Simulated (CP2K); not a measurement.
Crystal: CuTe.

```
Te Cu
1.0
     3.15500    0.00000    0.00000
     0.00000    4.09200    0.00000
     0.00000    0.00000    6.95600
Te Cu
2 2
Direct
  0.50000 0.50000 0.77870
  0.00000 0.00000 0.22130
  0.50000 0.00000 0.54730
  0.00000 0.50000 0.45270
```

```yaml
Program: CP2K 2026.2
Task: relaxation of cell and atoms
Functional: LDA
Potentials_or_basis: GTH_POTENTIALS Te GTH-PADE-q6, Cu GTH-PADE-q11; TZVP-MOLOPT-PBE-GTH basis
Density_cutoff: 6123 eV
k_mesh: 7 × 5 × 3
Occupations: fermi-dirac, width 0.01 eV
Spin: no spin polarisation
```

At the start: pressure -3.8 GPa; volume 22.45 Å³/atom.

Q: How do energy, volume and symmetry change on relaxing?

A: Over 18 steps the energy falls by 19.6 meV/atom and the volume is 21.33 Å³/atom (-5.0 %); space group Pmmn (No. 59, to 0.05 Å).

The path:
| step | energy change (eV) | largest force (eV/Å) | volume (Å³) |
| --- | --- | --- | --- |
| 1 | 0.0000 | 0.3320 | 89.80 |
| 2 | -0.0118 | 0.2760 | 89.43 |
| 3 | -0.0565 | 0.2516 | 86.23 |
| 4 | -0.0585 | 0.1857 | 86.48 |
| 5 | -0.0627 | 0.0940 | 86.59 |
| 6 | -0.0704 | 0.0623 | 86.32 |
| 7 | -0.0756 | 0.1004 | 85.62 |
| 8 | -0.0773 | 0.0702 | 85.08 |
| 9 | -0.0776 | 0.0355 | 84.95 |
| 10 | -0.0777 | 0.0195 | 84.94 |
| 11 | -0.0779 | 0.0033 | 84.97 |
| 12 | -0.0781 | 0.0120 | 85.04 |
| 13 | -0.0782 | 0.0161 | 85.10 |
| 14 | -0.0782 | 0.0154 | 85.14 |
| 15 | -0.0783 | 0.0133 | 85.16 |
| 16 | -0.0783 | 0.0192 | 85.21 |
| 17 | -0.0784 | 0.0241 | 85.30 |
| 18 | -0.0784 | 0.0241 | 85.30 |

Final structure:
```
CELL_PARAMETERS angstrom
3.11141 0.00000 0.00000
0.00000 3.93750 0.00000
0.00000 0.00000 6.96288
ATOMIC_POSITIONS crystal
Te 0.50000 0.50000 0.77943
Te 0.00000 0.00000 0.22057
Cu 0.50000 0.00000 0.53955
Cu 0.00000 0.50000 0.46045
```

Caveat: with these potentials and basis sets, volumes of gold and of layered tellurides can stand 1.5 % and more from those of plane-wave programs; the basis of atomic orbitals isn't converged, which shifts pressures, moduli and gaps.

Cost: the LDA cell relaxation behind this (4 atoms in its input) took 5.4 min of wall time on 3 MPI ranks of Arm Neoverse V2. Command: `OMP_NUM_THREADS=1 mpirun -n 3 cp2k.psmp -i cute_vcrelax.inp -o cute_vcrelax.out`. The host was shared, so the time is rough.
